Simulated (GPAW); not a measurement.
# TiSe2 (P-3m1) in GPAW: equation of state with LDA

Aim: the equation of state of TiSe2 with LDA.

The COD entry that gives the cell may itself be a prediction, so a difference from it is no test against experiment.

All numbers are computed with GPAW 26.7.0; they aren't measurements. Logs are shortened: lines on timing, memory, paths and dates and some standing lists are left out, and cuts for length are marked. The log counts tension as positive stress, the text compression.

## Step 1: The crystal as given

Symmetry: P-3m1, No. 164, trigonal system. The conventional cell has a = 3.536 Å, b = 3.536 Å, c = 6.004 Å, α = 90.00°, β = 90.00°, γ = 120.00°. Around Se (site symmetry 3m) lie 3 Ti at 2.55 Å. Ti (site symmetry -3m) has 6 Se at 2.55 Å as nearest neighbours.

## Step 2: Equation of state, LDA

run.py reads:

```python
from ase.eos import EquationOfState
from ase.io import Trajectory, read
from ase.units import GPa
from gpaw import GPAW, PW, setup_paths

setup_paths.insert(0, '.')

atoms = read('TiSe2.cif')

traj = Trajectory('eos.traj', 'w')
volumes, energies = [], []
for x in [0.94, 0.96, 0.98, 1.0, 1.02, 1.04, 1.06]:
    a = atoms.copy()
    a.set_cell(atoms.cell * x**(1 / 3), scale_atoms=True)
    calc = GPAW(mode=PW(600),
                xc='LDA',
                kpts={'size': (6, 6, 3), 'gamma': True},
                occupations={'name': 'fermi-dirac', 'width': 0.05},
                setups={'Se': 'jth', 'Ti': 'jth'},
                nbands=-12,
                convergence={'density': 1e-05, 'energy': 1e-05},
                maxiter=150,
                txt=f'eos-{x:.2f}.txt')
    a.calc = calc
    energies.append(a.get_potential_energy(force_consistent=True))
    volumes.append(a.get_volume())
    p = -a.get_stress()[:3].mean() / GPa
    calc.write(f'eos-{x:.2f}.gpw')
    traj.write(a)
    print(f'{x:.2f} {volumes[-1]:10.4f} A^3 {energies[-1]:14.6f} eV {p:9.3f} GPa', flush=True)

v0, e0, B = EquationOfState(volumes, energies, eos='birchmurnaghan').fit()
print(f'V0 = {v0:.4f} A^3, E0 = {e0:.6f} eV, B0 = {B / GPa:.2f} GPa')
```

TiSe2.cif reads:

```cif
data_TiSe2
_cell_length_a 3.53600000
_cell_length_b 3.53600000
_cell_length_c 6.00400000
_cell_angle_alpha 90.00000000
_cell_angle_beta 90.00000000
_cell_angle_gamma 120.00000000
_space_group_name_H-M_alt 'P-3m1'
_space_group_name_Hall '-P 3 2"'
_space_group_IT_number 164
loop_
_space_group_symop_operation_xyz
'x,y,z'
'-x,-y,-z'
'-y,x-y,z'
'y,-x+y,-z'
'-x+y,-x,z'
'x-y,x,-z'
'y,x,-z'
'-y,-x,z'
'x-y,-y,-z'
'-x+y,y,z'
'-x,-x+y,-z'
'x,x-y,z'
loop_
_atom_site_label
_atom_site_type_symbol
_atom_site_symmetry_multiplicity
_atom_site_Wyckoff_symbol
_atom_site_fract_x
_atom_site_fract_y
_atom_site_fract_z
_atom_site_occupancy
Se1 Se 2 d 0.6666666667 0.3333333333 0.7448000000 1
Ti1 Ti 1 a 0.0000000000 0.0000000000 0.0000000000 1
```

Potentials or basis: JTH PAW 2.0, LDA, pw.

Run with:

```bash
> OMP_NUM_THREADS=1 python run.py
```

Output:

```text
__  _  _
 | _ |_)|_||  |
 |__||  | ||/\| - 26.7.0

Input parameters:
  mode=PW(ecut=600.0),
  convergence={'density': 1e-05, 'energy': 1e-05},
  kpts=MonkhorstPack(size=(6, 6, 3), gamma=True),
  maxiter=150,
  nbands=-12,
  occupations=Occupations(name='fermi-dirac', width=0.05),
  setups={'Se': 'jth', 'Ti': 'jth'},
  xc=XC(name='LDA')

Diagonalizing LCAO Hamiltonian
Converting LCAO to pw mode

            Se

         Se

       Ti

Atoms  # Å, Bohr magnetons
|   | symbol |         x |        y |        z |    initial magnetic moments |
|---|--------|-----------|----------|----------|-----------------------------|
| 0 |     Se |  1.744105 | 1.006960 | 4.411342 | ( 0.0000,  0.0000,  0.0000) |
| 1 |     Se | -0.000000 | 2.013919 | 1.511513 | ( 0.0000,  0.0000,  0.0000) |
| 2 |     Ti |  0.000000 | 0.000000 | 0.000000 | ( 0.0000,  0.0000,  0.0000) |

Unit cell  # Å
| periodic |         x |        y |        z |  lengths |     angles |
|----------|-----------|----------|----------|----------|------------|
|      yes |  3.488210 | 0.000000 | 0.000000 | 3.488210 |  90.000000 |
|      yes | -1.744105 | 3.020879 | 0.000000 | 3.488210 |  90.000000 |
|      yes |  0.000000 | 0.000000 | 5.922855 | 5.922855 | 120.000000 |

Number of symmetries: 12
Symmetry operations  # r_c * U_cc + t_c -> r_c
|    | kind |            matrix            |
|----|------|------------------------------|
|  0 |  σ   |  1, 1, 0,  0,-1, 0,  0, 0, 1 |
|  1 |  S6  |  1, 1, 0, -1, 0, 0,  0, 0,-1 |
|  2 |  E   |  1, 0, 0,  0, 1, 0,  0, 0, 1 |
|  3 |  C2  |  1, 0, 0, -1,-1, 0,  0, 0,-1 |
|  4 |  C2  |  0, 1, 0,  1, 0, 0,  0, 0,-1 |
|  5 |  C3  |  0, 1, 0, -1,-1, 0,  0, 0, 1 |
|  6 |  S6  |  0,-1, 0,  1, 1, 0,  0, 0,-1 |
|  7 |  σ   |  0,-1, 0, -1, 0, 0,  0, 0, 1 |
|  8 |  σ   | -1, 0, 0,  1, 1, 0,  0, 0, 1 |
|  9 |  i   | -1, 0, 0,  0,-1, 0,  0, 0,-1 |
| 10 |  C3  | -1,-1, 0,  1, 0, 0,  0, 0, 1 |
| 11 |  C2  | -1,-1, 0,  0, 1, 0,  0, 0,-1 |

BZ-sampling:
  Number of BZ points: 108
  Number of IBZ points: 17

  Monkhorst-Pack size: [6, 6, 3]
  Monkhorst-Pack shift: [0.08333333333333333, 0.08333333333333333, 0.0]

K-points  # in reciprocal-cell coordinates
|     |                                coordinates |     weight |
|-----|--------------------------------------------|------------|
|   0 | (  0.00000000,   0.00000000,   0.00000000) | 0.00925926 |
|   1 | (  0.00000000,   0.00000000,   0.33333333) | 0.01851852 |
|   2 | (  0.16666667,   0.00000000,  -0.33333333) | 0.05555556 |
|   3 | (  0.16666667,   0.00000000,   0.00000000) | 0.05555556 |
|   4 | (  0.16666667,   0.00000000,   0.33333333) | 0.05555556 |
|   5 | (  0.33333333,  -0.16666667,   0.00000000) | 0.05555556 |
|   6 | (  0.33333333,  -0.16666667,   0.33333333) | 0.11111111 |
|   7 | (  0.33333333,   0.00000000,  -0.33333333) | 0.05555556 |
|   8 | (  0.33333333,   0.00000000,   0.00000000) | 0.05555556 |
|   9 | (  0.33333333,   0.00000000,   0.33333333) | 0.05555556 |
| ... |                                            |            |
|  16 | (  0.50000000,   0.50000000,   0.33333333) | 0.05555556 |

Plane wave coefficients: 2094
Cutoff: 600.0 eV

Spin-components: 1 (collinear spins)
Bands:           24
Projectors:      14
Spin-degeneracy: 2
Datatype:        complex128

Parallelization:
  kpt:    1
  domain: 1
  band:   1

Density:
  Valence electrons: 24.0
  Components: 1
  Grid points: [20 20 35]
  Charge: 0.0  # |e|

Potential:
  Grid points: [20 20 35]

species:
  Se:
    name:    Selenium
    Z:       34.0
    valence: 6
    core:    28
    charge:  0.0  # [|e|]
    compensation charges:
      type: bessel
      rc: 1.06  # [Å]
      lmax: 2
    cutoffs:
      filter: 1.17  # [Å]
      core: 2.70  # [Å]
    projectors
    | kind |    occ | energy [eV] | rcut [Å] |
    |------|--------|-------------|----------|
    |   4s |  2.000 |     -17.483 |    1.170 |
    |    s |        |      20.409 |    1.170 |
    |   4p |  4.000 |      -6.655 |    1.008 |
    |    p |        |      40.817 |    1.008 |

    Using partial waves for Se as LCAO basis

  Ti:
    name:    Titanium
    Z:       22.0
    valence: 12
    core:    10
    charge:  0.0  # [|e|]
    compensation charges:
      type: bessel
      rc: 1.06  # [Å]
      lmax: 2
    cutoffs:
      filter: 1.22  # [Å]
      core: 1.02  # [Å]
    projectors
    | kind |    occ | energy [eV] | rcut [Å] |
    |------|--------|-------------|----------|
    |   3s |  2.000 |     -58.939 |    1.221 |
    |   4s |  1.000 |      -3.874 |    1.221 |
    |   3p |  6.000 |     -35.607 |    1.112 |
    |    p |        |      20.409 |    1.112 |
    |   3d |  3.000 |      -2.087 |    1.112 |
    |    d |        |       4.082 |    1.112 |

    Using partial waves for Ti as LCAO basis

Reference energy: -155248.158830  # eV

eigensolver:
  PPCG
  Converge bands: occupied
  niter=2

density mixing:
  MSR1-Mixer
  Pratt-step length: 0.05
  Maximum mixing coefficient: 0.75
  Old densities: 10
  SVD Regularization: 0.005
  Good broyden scale: 1.0
  Trust region scale: 1.0
  Backstep threshold: 4.0
  History deletion threshold: 6.0
  Fourier metric: weight=20.0, sigma=0.015

occupation numbers:
  Fermi-Dirac:
    width: 0.0500  # eV

poisson solver:
  ecut: 4800.0  # eV

xc functional:
  name: None

convergence criteria:
- Maximum integral of absolute [dens]ity change: 1e-05 electrons / valence electron
- Maximum [total energy] change in last 3 cyles: 1e-05 eV / valence electron
- Maximum integral of absolute [eigenst]ate change: 4e-08 eV^2 / valence electron
maximum number of iterations: 150

SCF iterations
|iter     | |      energy | eigst |  dens |
|---------|-|-------------|-------|-------|
|iter:   1| |  -23.097611 | +0.26 |       |
|iter:   2| |  -22.029505 | -2.14 | -0.88 |
|iter:   3| |  -20.413530 | -0.57 | -0.95 |
|iter:   4| |  -20.310740 | -2.01 | -1.29 |
|iter:   5| |  -20.181007 | -2.23 | -1.42 |
|iter:   6| |  -20.173269 | -3.62 | -1.95 |
|iter:   7| |  -20.173180 | -4.66 | -2.97 |
|iter:   8| |  -20.173149c| -6.09 | -3.36 |
|iter:   9| |  -20.173159c| -6.93 | -3.78 |
|iter:  10| |  -20.173153c| -7.58c| -4.02 |
|iter:  11| |  -20.173154c| -8.59c| -5.10c|

Converged in 11 steps
Energy contributions relative to reference atoms: (reference = -155248.158830)

Energy contributions:
  Kinetic:          28.968663
  Coulomb:         -34.162009
  Zero:              0.280254
  External:          0.000000
  Xc:              -15.254072
  Entropy:          -0.011980
  Spinorbit:         0.000000
  ----------------------------
  Free energy:     -20.179144
  Extrapolated:    -20.173154

dipole moment: (-6.556397, -11.356012, -22.265049)  # |e|*Ang

Fermi level: 4.840
Eigenvalues  # (at kpt = [0.000, 0.000, 0.000])
| band index |      eig [eV] | occ [0-2] |
|------------|---------------|-----------|
|          0 |       -51.990 |     2.000 |
|          1 |       -28.560 |     2.000 |
|          2 |       -28.529 |     2.000 |
|          3 |       -28.529 |     2.000 |
|          4 |        -9.353 |     2.000 |
|          5 |        -7.800 |     2.000 |
[... 9 lines left out ...]
|         15 |         8.383 |     0.000 |
|         16 |         8.383 |     0.000 |
|        ... |               |           |
|         23 |        17.684 |     0.000 |

No gap
No difference between direct/indirect transitions

Stress tensor  # eV/Ang^3
|         x |         y |        z |
|-----------|-----------|----------|
|  0.010796 | -0.000000 | 0.000000 |
| -0.000000 |  0.010796 | 0.000000 |
|  0.000000 |  0.000000 | 0.000815 |

# Writing to eos-0.96.gpw (mode='')
```

Wall time 48 s (1 thread of AMD EPYC 9R45 (Zen 5), shared host); peak memory 0.25 GiB.

What came out:

- Equilibrium volume: 20.47 Å³/atom
- Bulk modulus at fixed shape and positions: 92 GPa
- Pressure derivative of the bulk modulus: 4.0 (rough: it moves with the points fitted)

Energy against volume, from the lowest point:
| volume (Å³/atom) | energy (meV/atom) |
| --- | --- |
| 20.371 | 0.00 |
| 20.804 | 1.20 |
| 21.237 | 7.55 |
| 21.671 | 18.17 |
| 22.104 | 32.49 |
| 22.538 | 50.53 |
| 22.971 | 71.80 |

Caveat: the program truncates these outside data sets; the cell was scaled at fixed shape and fractional positions, which overstates the stiffness of a crystal with free parameters, most of all of layers and chains.
